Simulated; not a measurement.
A point defect in LiH

The calculation used DFT PBE, scalar-relativistic, plane waves, PAW. (420 eV cutoff, 2×2×2 k-mesh, shifted by half a step, Gaussian smearing of 0.01 eV, collinear spin in charge +1, -1 alone)

Host crystal, relaxed:

```cif
data_structure
_symmetry_space_group_name_H-M 'P 1'
_symmetry_Int_Tables_number 1
_cell_length_a 2.8334
_cell_length_b 2.8334
_cell_length_c 2.8334
_cell_angle_alpha 60.000
_cell_angle_beta 60.000
_cell_angle_gamma 60.000
_cell_volume 16.09
loop_
_atom_site_label
_atom_site_type_symbol
_atom_site_fract_x
_atom_site_fract_y
_atom_site_fract_z
_atom_site_occupancy
Li1 Li 0.00000 0.00000 0.00000 1
H1 H 0.50000 0.50000 0.50000 1
```

Supercell of 32 atoms, rows in host cell vectors: 1 -3 1; -3 1 1; 1 1 -3. Atoms relax at the host's cell, keeping the symmetry that the supercell leaves at the site. The cell is small, so energies carry finite-size errors of tenths of an eV. The host's Kohn–Sham gap is 2.98 eV. Atoms are taken from and returned to the elements' standard states. Charged cells are corrected for image charges with the computed static dielectric tensor (mean 14.9) and aligned with the host's potential at far atoms (alignment terms reach 1.13 eV; the program doubts the alignment in some charges, where it is up to 1.04 eV). No band-filling term is added, and the Fermi level counts from the host's valence band top.

The defect is a foreign atom on a Li site at (0.000, 0.000, 0.000) of the host cell.

| charge | E_f at the valence band top (eV) | over the neutral state (eV) | moment (μB) | largest move (Å) | atoms near the site |
| --- | --- | --- | --- | --- | --- |
| +1 | 0.97 | -0.68 | 0.50 | 0.04 | 6 H at 1.97 Å |
| 0 | 1.65 | 0.00 | 0.00 | 0.06 | 6 H at 2.06 Å |
| -1 | 5.24 | 3.59 | 1.00 | 0.06 | 6 H at 2.06 Å |

Among the charges computed the stable one is +1 at the valence band top, changing to 0 at 0.68 eV. In charge -1 the extra carrier would gain by moving to a band edge of the host, so it isn't bound in the gap. In charge +1, -1 the cell has partly filled bands: a level of the defect may be part filled, the carrier may sit in the host's bands, or levels may cross between the k points, so transitions that involve it are doubtful. Fractional moments come from partly filled bands of the small cell.

Task: Which element is it? Judge by the nearest distance in charge 0 and covalent radii.
A. P
B. Ag
C. Co
D. Si
E. Zn

Result: B. The nearest neighbour is H at 2.06 Å, and the summed covalent radii with H are 1.76 Å for Ag, 1.57 Å for Co, 1.38 Å for P, 1.42 Å for Si, 1.53 Å for Zn, so Ag fits best. Bonds can miss such sums by a tenth of an ångström or more.

Timing: 7 of the runs behind this took 1.2 to 7.7 s of wall time each (median 4.1 s), on 1 to 4 threads of Arm Neoverse V2 or Intel Xeon Platinum 8488C (Sapphire Rapids), where recorded. For example: PBE single point, 1.2 s on 4 threads; PBE relaxation (3 runs), 3.4 to 7.7 s each on 4 threads. Launch command of the longest: `dft run input.yaml --threads 4 --pin off --max-ram 6144MiB --backend cpu --events-out ev --progress --plain --runs-dir out`. This isn't a like-for-like benchmark. Some machines were shared with other jobs. The program was a development build.
